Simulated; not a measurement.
# TiB: one crystal by all-electron and frozen-core methods

Aim: solve TiB at one geometry with LAPW, all electrons, PAW with frozen cores and datasets made for this crystal, and see where they agree.

Method: DFT PBE, scalar-relativistic.

## 1. Starting point

Symmetry: F-43m, No. 216, cubic system. The conventional cell has a = 4.202 Å, b = 4.202 Å, c = 4.202 Å, α = 90.00°, β = 90.00°, γ = 90.00°. Around Ti (site symmetry -43m) lie 4 B at 1.82 Å. Around B (site symmetry -43m) lie 4 Ti at 1.82 Å.

As a file:

```
Ti B
1.0
     0.00000    2.10100    2.10100
     2.10100    0.00000    2.10100
     2.10100    2.10100    0.00000
Ti B
1 1
Direct
  0.75000 0.75000 0.75000
  0.00000 0.00000 0.00000
```

The cell comes from a crystallographic database entry that wasn't checked; take it as a given geometry, which may be far from equilibrium.

Atoms are numbered in the order of the input: Ti1, B2.

## 2. LAPW, all electrons

File input.yaml:

```yaml
crystal:
  lattice:
    - [0.0, 2.101, 2.101]
    - [2.101, 0.0, 2.101]
    - [2.101, 2.101, 0.0]
  atoms:
    - { symbol: Ti, position: [0.75, 0.75, 0.75] }
    - { symbol: B, position: [0.0, 0.0, 0.0] }
kpoints:
  mp_grid: { grid: [13, 13, 13] }
  band_path:
    path:
      - [0.0, 0.0, 0.0]
      - [-0.5, -0.5, 0.0]
      - [-0.375, -0.375, 0.25]
      - [-0.375, 0.0, 0.375]
      - [0.0, 0.0, 0.0]
      - [0.0, 0.0, 0.5]
      - [-0.5, -0.25, 0.25]
      - [-0.5, -0.5, 0.0]
    npoints: 8
scf:
  occupations: { method: fermi_dirac, width: 0.05 }
hamiltonian:
  xc: pbe
  pseudopotentials: { kind: all_electron, lapw: { basis_error: 0.00025 } }
output:
  forces: true
  stress: true
  eigenvalues: true
  populations: true
  dos: { projected: true, de: 0.2, e_range: [-14, 8] }
```

## 3. PAW with frozen cores

input.yaml: that of step 2 with these lines changed.

```diff
@@ -25,3 +25,3 @@
   xc: pbe
-  pseudopotentials: { kind: all_electron, lapw: { basis_error: 0.00025 } }
+  pseudopotentials: { kind: paw }
 output:
@@ -30,3 +30,5 @@
   eigenvalues: true
+  efg: { contact_densities: true }
   populations: true
+  bader: true
   dos: { projected: true, de: 0.2, e_range: [-14, 8] }
```

## 4. Datasets made for this crystal

input.yaml: that of step 3 with these lines changed.

```diff
@@ -25,3 +25,3 @@
   xc: pbe
-  pseudopotentials: { kind: paw }
+  pseudopotentials: { kind: all_electron, datasets: crystal }
 output:
@@ -31,4 +31 @@
   efg: { contact_densities: true }
-  populations: true
-  bader: true
-  dos: { projected: true, de: 0.2, e_range: [-14, 8] }
```

(Steps that only read results are left out.)

Q: Predict the outcome of this session. Wanted: pressure; gap; Bader charges.

**Answer**, as computed:

| quantity | value |
| --- | --- |
| pressure | LAPW 119.92, PAW 119.93, crystal datasets 119.93 GPa |
| gap (LAPW) | none |
| Bader charges (PAW) | Ti1 +0.89, B2 -0.89 e |

At this geometry the cell is under compression of 119.9 GPa, so it would expand if let go. With 25 electrons in the bands of a cell, and no spin, a band must be partly filled: it is a metal at this level. Within 0.3 eV of the Fermi level the largest projected share is Ti 3d (56 %). The projection holds only the free atom's occupied shells (Ti 4s, Ti 3p, Ti 3d, B 2s, B 2p in this range). PAW lies +0.01 GPa from LAPW in pressure.

Run times: 3 timed runs behind this (inputs of 2 atoms) took 11 to 17 s of wall time each, on one thread (processor not recorded). The program was a development build.
